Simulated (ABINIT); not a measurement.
TePd:

```xyz
4
Lattice="4.1521 0.0000 0.0000 -2.0760 3.5958 0.0000 0.0000 0.0000 5.6719" Properties=species:S:1:pos:R:3 pbc="T T T"
Te    2.0761    1.1986    4.2539
Te    0.0000    2.3972    1.4180
Pd    0.0000    0.0000    2.8359
Pd    0.0000    0.0000    0.0000
```

Base run:

- Program: ABINIT 10.8.3 (patched build)
- Functional: revPBE
- Potentials or basis: JTH PAW PBE v2.0
- Cutoff: 599 eV
- k mesh: 7 × 7 × 5
- Occupations: fermi-dirac, width 0.05 eV
- Spin: no spin polarisation

Its results: band gap on the k mesh none (metal or under the smearing width); pressure 7.4 GPa.

After a change of settings the same cell gave: band gap on the k mesh none (metal or under the smearing width); pressure 0.4 GPa. Which change was it?
A. functional from revPBE to PBE; k mesh from 7 × 7 × 5 to 9 × 9 × 6
B. functional from revPBE to PBE; k mesh from 7 × 7 × 5 to 4 × 4 × 3
C. functional from revPBE to PBEsol; k mesh from 7 × 7 × 5 to 4 × 4 × 3
D. functional from revPBE to PBE; k mesh from 7 × 7 × 5 to 3 × 3 × 2

C.

Caveats: some runs use coarse meshes; the PAW data sets were made with another functional, which shifts forces and pressure a little; spin-orbit coupling is left out, which moves the levels of the heavy elements (some runs).

Time and hardware: 6 timed runs behind this (inputs of 4 atoms) took 38 s to 9 min of wall time each (median 3.1 min), on one thread of Arm Neoverse V1. For example: PBE single point (3 runs), 38 s to 5.1 min each; PBEsol single point, 69 s; revPBE band structure, 7 min. Launch command: `abinit run.abi > log 2>&1`. This isn't a like-for-like benchmark. The hosts were shared with other jobs, which can slow a run.
